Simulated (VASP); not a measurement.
# LiBr (P6_3mc) in VASP: notebook

Runs on LiBr. Level: PBE. Tasks: single point, relaxation of cell and atoms.

Everything below comes from runs of VASP 6.6.1. Logs are shortened: lines on timing, memory, paths and dates and some standing lists are left out, and cuts for length are marked.

## 1. The structure

Symmetry: P6_3mc, No. 186, hexagonal system. The conventional cell has a = 4.189 Å, b = 4.189 Å, c = 6.750 Å, α = 90.00°, β = 90.00°, γ = 120.00°. Li (site symmetry 3m) has 4 Br at 2.55 to 2.56 Å as nearest neighbours. Around Br (site symmetry 3m) lie 4 Li at 2.55 to 2.56 Å.

The cell comes from a database or a generator and needn't be the stable form of this composition.

## 2. Single point, PBE

File INCAR:

```
SYSTEM = LiBr
PREC = Accurate
ENCUT = 520
EDIFF = 1E-6
ISMEAR = 1
SIGMA = 0.02
LREAL = .FALSE.
LASPH = .TRUE.
NELM = 100
ALGO = Normal
ISIF = 2
LWAVE = .FALSE.
LCHARG = .TRUE.
GGA = PE
LELF = .TRUE.
LVHAR = .TRUE.
NBANDS = 18
```

File KPOINTS:

```
Automatic mesh
0
G
  5 5 3
  0 0 0
```

File POSCAR:

```
LiBr
1.0
    4.1894676044      0.0000000000      0.0000000000
   -2.0947338022      3.6281853738      0.0000000000
    0.0000000000      0.0000000000      6.7498550265
Li Br
2 2
Direct
    0.6666666667      0.3333333333      0.8770767380
    0.3333333333      0.6666666667      0.3770767380
    0.6666666667      0.3333333333      0.4979212620
    0.3333333333      0.6666666667      0.9979212620
```

Potentials or basis: VASP PAW PBE potentials, release 64 (Li_sv, Br).

The run is started by

```bash
cat potpaw_PBE.64/Li_sv/POTCAR potpaw_PBE.64/Br/POTCAR > POTCAR
mpirun -np 1 vasp_std > vasp.out
```

OUTCAR:

```text
SYSTEM = LiBr
   PREC = Accurate
   ENCUT = 520
   EDIFF = 1E-6
   ISMEAR = 1
   LREAL = .FALSE.
   LASPH = .TRUE.
   NELM = 100
   ISIF = 2
   GGA = PE

 ion  position               nearest neighbor table
   1  0.667  0.333  0.877-   4 2.55   4 2.55   4 2.55   3 2.56
   2  0.333  0.667  0.377-   3 2.55   3 2.55   3 2.55   4 2.56
   3  0.667  0.333  0.498-   2 2.55   2 2.55   2 2.55   1 2.56
   4  0.333  0.667  0.998-   1 2.55   1 2.55   1 2.55   2 2.56

  LATTYP: Found a hexagonal cell.
 ALAT       =     4.1894676044
 C/A-ratio  =     1.6111486384

  Lattice vectors:

 A1 = (   4.1894676044,   0.0000000000,   0.0000000000)
 A2 = (  -2.0947338022,   3.6281853738,   0.0000000000)
 A3 = (   0.0000000000,   0.0000000000,   6.7498550265)

Analysis of symmetry for initial positions (statically):
=====================================================================
 Subroutine PRICEL returns:
 Original cell was already a primitive cell.

 Routine SETGRP: Setting up the symmetry group for a
 hexagonal supercell.

 Subroutine GETGRP returns: Found 12 space group operations
 (whereof  6 operations were pure point group operations)
 out of a pool of 24 trial point group operations.

The static configuration has the point symmetry C_3v.
 The point group associated with its full space group is C_6v.

Analysis of symmetry for dynamics (positions and initial velocities):
=====================================================================
 Subroutine PRICEL returns:
 Original cell was already a primitive cell.

 Routine SETGRP: Setting up the symmetry group for a
 hexagonal supercell.

 Subroutine GETGRP returns: Found 12 space group operations
 (whereof  6 operations were pure point group operations)
 out of a pool of 24 trial point group operations.

The dynamic configuration has the point symmetry C_3v.
 The point group associated with its full space group is C_6v.

 Subroutine INISYM returns: Found 12 space group operations
 (whereof  6 operations are pure point group operations),
 and found     1 'primitive' translations

----------------------------------------------------------------------------------------

                                     Primitive cell

  volume of cell :     102.5989

  direct lattice vectors                    reciprocal lattice vectors
     4.189467604  0.000000000  0.000000000     0.238693814  0.137809938  0.000000000
    -2.094733802  3.628185374  0.000000000     0.000000000  0.275619875  0.000000000
     0.000000000  0.000000000  6.749855026     0.000000000  0.000000000  0.148151330

  length of vectors
     4.189467604  4.189467604  6.749855026     0.275619875  0.275619875  0.148151330

  position of ions in fractional coordinates (direct lattice)
     0.666666667  0.333333333  0.877076738
     0.333333333  0.666666667  0.377076738
     0.666666667  0.333333333  0.497921262
     0.333333333  0.666666667  0.997921262

  ion indices of the primitive-cell ions
   primitive index   ion index
                 1           1
                 2           2
                 3           3
                 4           4

----------------------------------------------------------------------------------------

 KPOINTS: Automatic mesh

Automatic generation of k-mesh.
 Grid dimensions read from file:
 generate k-points for:    5    5    3

 Generating k-lattice:

  Cartesian coordinates                     Fractional coordinates (reciprocal lattice)
     0.047738763  0.027561988  0.000000000     0.200000000 -0.000000000  0.000000000
     0.000000000  0.055123975  0.000000000     0.000000000  0.200000000  0.000000000
     0.000000000  0.000000000  0.049383777     0.000000000  0.000000000  0.333333333

  Length of vectors
     0.055123975  0.055123975  0.049383777

  Shift w.r.t. Gamma in fractional coordinates (k-lattice)
     0.000000000  0.000000000  0.000000000

 Subroutine IBZKPT returns following result:
 ===========================================

 Found     10 irreducible k-points:

 Following reciprocal coordinates:
            Coordinates               Weight
  0.000000  0.000000  0.000000      1.000000
  0.200000  0.000000  0.000000      6.000000
  0.400000  0.000000  0.000000      6.000000
  0.200000  0.200000  0.000000      6.000000
  0.400000  0.200000  0.000000      6.000000
  0.000000  0.000000  0.333333      2.000000
  0.200000  0.000000  0.333333     12.000000
  0.400000  0.000000  0.333333     12.000000
  0.200000  0.200000  0.333333     12.000000
  0.400000  0.200000  0.333333     12.000000
   k-points           NKPTS =     10   k-points in BZ     NKDIM =     10   number of bands    NBANDS=     18
   number of dos      NEDOS =    301   number of ions     NIONS =      4
   total plane-waves  NPLWV =  51200
   dimension x,y,z NGX =    32 NGY =   32 NGZ =   50
   dimension x,y,z NGXF=    64 NGYF=   64 NGZF=  100
   ions per type =               2   2
   NGX,Y,Z   is equivalent  to a cutoff of  12.70, 12.70, 12.31 a.u.
   NGXF,Y,Z  is equivalent  to a cutoff of  25.40, 25.40, 24.63 a.u.
 SYSTEM =  LiBr
   PREC   = accura    normal or accurate (medium, high low for compatibility)
   ISTART =      0    job   : 0-new  1-cont  2-samecut
   ICHARG =      2    charge: 1-file 2-atom 10-const
   ISPIN  =      1    spin polarized calculation?
   LNONCOLLINEAR =      F non collinear calculations
   LSORBIT =      F    spin-orbit coupling
   LASPH  =      T    aspherical Exc in radial PAW
   ENCUT  =  520.0 eV  38.22 Ry    6.18 a.u.   7.79  7.79 12.55*2*pi/ulx,y,z
   NELM   =    100;   NELMIN=  2; NELMDL= -5     # of ELM steps
   EDIFF  = 0.1E-05   stopping-criterion for ELM
   LREAL  =      F    real-space projection
   EDIFFG = 0.1E-04   stopping-criterion for IOM
   NSW    =      0    number of steps for IOM
   IBRION =     -1    ionic relax: 0-MD 1-quasi-New 2-CG
   NFREE  =      0    steps in history (QN), initial steepest desc. (CG)
   ISIF   =      2    stress and relaxation
   ISYM   =      2    0-nonsym 1-usesym 2-fastsym
   POTIM  = 0.5000    time-step for ionic-motion
   TEBEG  =    0.0;   TEEND  =   0.0 temperature during run
   PSTRESS=    0.0 pullay stress
   NELECT =      20.0000    total number of electrons
   NUPDOWN=      -1.0000    fix difference up-down
   EMIN   =  10.00;   EMAX   =-10.00  energy-range for DOS
   EFERMI =   0.00;   METHOD = LEGACY
   ISMEAR =     1;   SIGMA  =   0.02  broadening in eV -4-tet -1-fermi 0-gaus
   EFERMI_NEDOS =   21; number of points for ismear=-14 and -15
   IALGO  =     38    algorithm
   IMIX   =      4    mixing-type and parameters
     AMIX     =   0.40;   BMIX     =  1.00
     AMIX_MAG =   1.60;   BMIX_MAG =  1.00
  volume/ion in A,a.u.               =      25.65       173.09
  Fermi-wavevector in a.u.,A,eV,Ry     =   0.949228  1.793781 12.259311  0.901034
  Thomas-Fermi vector in A             =   2.077491
   LORBIT       =      0    0 simple, 1 ext, 2 COOP (PROOUT), +10 PAW based schemes
   GGA     = PE    functional components
   LHFCALC =     F    Hartree Fock is set to
   AEXX    =    0.0000 exact exchange contribution
   IVDW    =     0    specifies the selected vdW correction
   LEPSILON=     F    determine dielectric tensor
   LRPA    =     F    only Hartree local field effects (RPA)
 non-spin polarized calculation
 Methfessel and Paxton  Order N= 1 SIGMA  =   0.02
  energy-cutoff  :      520.00
  volume of cell :      102.60
 maximum number of plane-waves:      2773
 NGX is ok and might be reduce to    32
   NGX = 15   NGY = 15   NGZ = 25

 number of electron      19.9999999 magnetization

 Free energy of the ion-electron system (eV)
  ---------------------------------------------------
  ext. energy  EPLUGINS =         0.00000000
  ---------------------------------------------------
  free energy    TOTEN  =       -13.40229204 eV

  energy without entropy =      -13.40229204  energy(sigma->0) =      -13.40229204

 E-fermi :  -1.2398     XC(G=0):  -7.3818

 val. band max:       -1.3492173939   @ k =   0.0000   0.0000   0.0000
 cond. band min:       3.5722626352   @ k =   0.0000   0.0000   0.0000
 fundamental gap:      4.9214800291
 Fermi energy:        -1.2398042847

 k-point     1 :       0.0000    0.0000    0.0000
  band No.  band energies     occupation
      1     -45.1270      2.00000
      2     -45.1264      2.00000
      3     -14.1713      2.00000
      4     -13.9279      2.00000
      5      -3.4031      2.00000
      6      -1.7297      2.00000
[... 10 lines left out ...]
     17       8.1829      0.00000
     18       8.7370      0.00000

 k-point     2 :       0.2000    0.0000    0.0000
  band No.  band energies     occupation
      1     -45.1268      2.00000
      2     -45.1264      2.00000
      3     -14.1038      2.00000
      4     -13.8994      2.00000
      5      -3.2041      2.00000
      6      -2.2917      2.00000
[... 10 lines left out ...]
     17       8.3390      0.00000
     18       8.9177      0.00000

 k-point     3 :       0.4000    0.0000    0.0000
  band No.  band energies     occupation
      1     -45.1266      2.00000
      2     -45.1263      2.00000
      3     -13.9747      2.00000
      4     -13.8680      2.00000
      5      -3.1268      2.00000
      6      -2.6984      2.00000
[... 10 lines left out ...]
     17       9.1657      0.00000
     18       9.8583      0.00000

 k-point     4 :       0.2000    0.2000    0.0000
  band No.  band energies     occupation
      1     -45.1266      2.00000
      2     -45.1263      2.00000
      3     -14.0036      2.00000
      4     -13.8704      2.00000
      5      -2.8817      2.00000
      6      -2.7947      2.00000
[... 81 lines left out ...]
      4     -13.8952      2.00000
      5      -3.1903      2.00000
      6      -2.9791      2.00000
[... 10 lines left out ...]
     17       9.3412      0.00000
     18       9.6568      0.00000

 k-point     9 :       0.2000    0.2000    0.3333
  band No.  band energies     occupation
      1     -45.1266      2.00000
      2     -45.1264      2.00000
      3     -13.9711      2.00000
      4     -13.9046      2.00000
      5      -2.9637      2.00000
      6      -2.8439      2.00000
[... 10 lines left out ...]
     17       8.7029      0.00000
     18       9.1843      0.00000

 k-point    10 :       0.4000    0.2000    0.3333
  band No.  band energies     occupation
      1     -45.1264      2.00000
      2     -45.1264      2.00000
      3     -13.9082      2.00000
      4     -13.8839      2.00000
      5      -3.1353      2.00000
      6      -2.9505      2.00000
[... 10 lines left out ...]
     17       9.4186      0.00000
     18       9.8752      0.00000

------------------------ aborting loop because EDIFF is reached ----------------------------------------

  FORCE on cell =-STRESS in cart. coord.  units (eV):
  Direction    XX          YY          ZZ          XY          YZ          ZX
  --------------------------------------------------------------------------------------
  -------------------------------------------------------------------------------------
  Total       -0.0060696     -0.0060696     -0.0265795      0.0000000      0.0000000      0.0000000
  in kB       -0.0947824     -0.0947824     -0.4150632      0.0000000      0.0000000      0.0000000
  external PRESSURE =      -0.2015426 kB  Pullay stress =       0.0000000 kB

 VOLUME and BASIS-vectors are now :
 -----------------------------------------------------------------------------
  energy-cutoff  :      520.00
  volume of cell :      102.60
      direct lattice vectors                 reciprocal lattice vectors
     4.189467604  0.000000000  0.000000000     0.238693814  0.137809938  0.000000000
    -2.094733802  3.628185374  0.000000000     0.000000000  0.275619875  0.000000000
     0.000000000  0.000000000  6.749855026     0.000000000  0.000000000  0.148151330

 POSITION                                       TOTAL-FORCE (eV/Angst)
 -----------------------------------------------------------------------------------
      2.09473      1.20940      5.92014         0.000000      0.000000      0.000264
     -0.00000      2.41879      2.54521        -0.000000     -0.000000      0.000264
      2.09473      1.20940      3.36090         0.000000      0.000000     -0.000264
     -0.00000      2.41879      6.73582         0.000000      0.000000     -0.000264
 -----------------------------------------------------------------------------------
    total drift:                               -0.000000     -0.000001      0.000003

  FREE ENERGIE OF THE ION-ELECTRON SYSTEM (eV)
  ---------------------------------------------------
  free  energy   TOTEN  =       -13.4022920354 eV

  energy  without entropy=      -13.4022920354  energy(sigma->0) =      -13.40229204
```

It took 32 s on 1 thread of AMD EPYC 7R43 (Zen 3), shared host; peak memory 0.17 GiB.

What came out:

```
Free energy            : -13.4023 eV
Band gap on the k mesh : 4.92 eV, direct
```

Caveat: the cutoff is under 1.25 times the usual one of these potentials, so pressure, stress and relaxed cells hold a basis-set (Pulay) error.

## 3. Relaxation of cell and atoms, PBE

This run uses another cell than the first one, of 24.84 Å³/atom, 0.968 times its volume.

File INCAR:

```
SYSTEM = LiBr
PREC = Accurate
ENCUT = 600
EDIFF = 1E-6
ISMEAR = 1
SIGMA = 0.02
LREAL = .False.
LASPH = .True.
NELM = 100
ALGO = Normal
ISIF = 3
LWAVE = .False.
LCHARG = .False.
GGA = PE
IBRION = 2
NSW = 50
EDIFFG = -0.01
```

File KPOINTS:

```
regular mesh
0
Gamma
  5 5 3
  0 0 0
```

File POSCAR:

```
LiBr
1.0
    4.1398709800      0.0000000000      0.0000000000
   -2.0699354900      3.5852334400      0.0000000000
    0.0000000000      0.0000000000      6.6932914900
Li Br
2 2
Direct
    0.6666666667      0.3333333333      0.8768752400
    0.3333333333      0.6666666667      0.3768752400
    0.6666666667      0.3333333333      0.4981227600
    0.3333333333      0.6666666667      0.9981227600
```

Potentials or basis: VASP PAW PBE potentials, release 64 (Li_sv, Br).

The run is started by

```bash
cat potpaw_PBE.64/Li_sv/POTCAR potpaw_PBE.64/Br/POTCAR > POTCAR
mpirun -np 1 vasp_std > vasp.out
```

Run time: 81 s. Hardware: 1 thread of AMD EPYC 7R43 (Zen 3), shared host; peak memory 0.22 GiB.

It converged, with:

* Free energy: -13.4003 eV
* Relaxed volume: 25.57 Å³/atom
* Relaxed cell: a = 4.183 Å, b = 4.183 Å, c = 6.750 Å, α = 90.00°, β = 90.00°, γ = 120.00°
* Space group after relaxing (to 0.05 Å): P6_3mc (No. 186)
* Energy gained by relaxing: 1.5 meV/atom
* Ionic steps: 3
* Pressure after relaxing: 0.0 GPa
* Band gap on the k mesh: 4.93 eV, direct

Forces in eV/Å, atoms in the order of the input:
```
Li   0.000  0.000  0.003
Li   0.000  0.000  0.003
Br   0.000  0.000 -0.003
Br   0.000  0.000 -0.003
```

Step by step:
```csv
step,energy change (eV),largest force (eV/Å),pressure (GPa),volume (Å³)
1,0.0000,0.0033,0.62,99.34
2,-0.0042,0.0000,0.33,100.74
3,-0.0059,0.0029,0.02,102.28
```

Final structure:
```yaml
crystal:
  lattice:
    - [4.18301, 0.00000, 0.00000]
    - [-2.09151, 3.62260, 0.00000]
    - [0.00000, 0.00000, 6.74969]
  atoms:
    - { symbol: Li, position: [0.66667, 0.33333, 0.87683] }
    - { symbol: Li, position: [0.33333, 0.66667, 0.37683] }
    - { symbol: Br, position: [0.66667, 0.33333, 0.49817] }
    - { symbol: Br, position: [0.33333, 0.66667, 0.99817] }
```

Levels at points of the mesh, in eV from the valence-band top:
```csv
k point,band 7,band 8,band 9,band 10,band 11,band 12,band 13,band 14
"(0.00, 0.00, 0.00)",-0.37,-0.04,-0.04,0.00,4.93,6.88,8.64,8.64
```

Caveat: the cutoff is under 1.25 times the usual one of these potentials, so pressure, stress and relaxed cells hold a basis-set (Pulay) error. As with any semilocal functional, this PBE gap is likely too small.
